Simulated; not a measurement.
Runs of the program on SiO2. Symmetry: Ama2, No. 40, orthorhombic system. The conventional cell has a = 8.277 Å, b = 8.809 Å, c = 4.962 Å, α = 90.00°, β = 90.00°, γ = 90.00°. Around Si (site symmetry 1) lie 4 O at 1.61 Å. O (site symmetry 1) is surrounded by 2 Si at 1.61 Å. Around O (site symmetry 2) lie 2 Si at 1.61 Å. O (site symmetry m) has 2 Si at 1.61 Å as nearest neighbours. The cell comes from a database or a generator and needn't be the stable form of this composition.

```tsv
task	level	cell	k mesh	cutoff (eV)	mesh quality	gap on the mesh (eV)	pressure (GPa)	relaxed volume (Å³/atom)	largest force (eV/Å)
relaxation of cell and atoms	LDA	relaxed	4 × 6 × 6	420	not flagged	5.63	0.0	(b)	-
single point	PBE	as given	4 × 6 × 6	300	not flagged	5.76	4.4	-	0.27
single point	PBE	as given	1 × 2 × 2	420	coarse	5.80	4.4	-	0.28
relaxation of cell and atoms	r2SCAN	relaxed	4 × 6 × 6	500	not flagged	(a)	0.0	15.12	-
single point	PBE	as given	2 × 4 × 4	420	not flagged	5.80	4.5	-	0.27
```

Alike in all rows: potentials or basis built-in PAW; no spin polarisation; smearing fermi-dirac 0.05 eV.

Problem. Estimate the missing entries.

Solution. (a) 6.41; (b) 14.94.

Caveats: some runs use coarse meshes; the plane-wave basis is chosen anew once the cell has moved, so the energies of steps on either side of that aren't comparable (some runs); the PAW data sets come from PBE, with cores solved anew for the run's functional, which leaves a small shift of forces and pressure (some runs); the pressure holds a Pulay correction of +19.5 GPa for the finite cutoff (some runs); the cutoff lies under the one recommended for these potentials (some runs).

A k mesh can miss the band edges.

Wall time of the runs with 12 atoms in the input: PBE single point (3 runs), 0.67 to 6.8 s each; LDA cell relaxation, 54 s; r2SCAN cell relaxation, 80 s. They ran on 4 threads of Arm Neoverse V1. Launch command: `dft run input.yaml --threads 4 --pin off --max-ram 11264MiB --backend cpu --events-out ev --progress --plain --runs-dir out`. Each time covers all that its run computed. The hosts were shared, so the times are rough. The program was a development build.
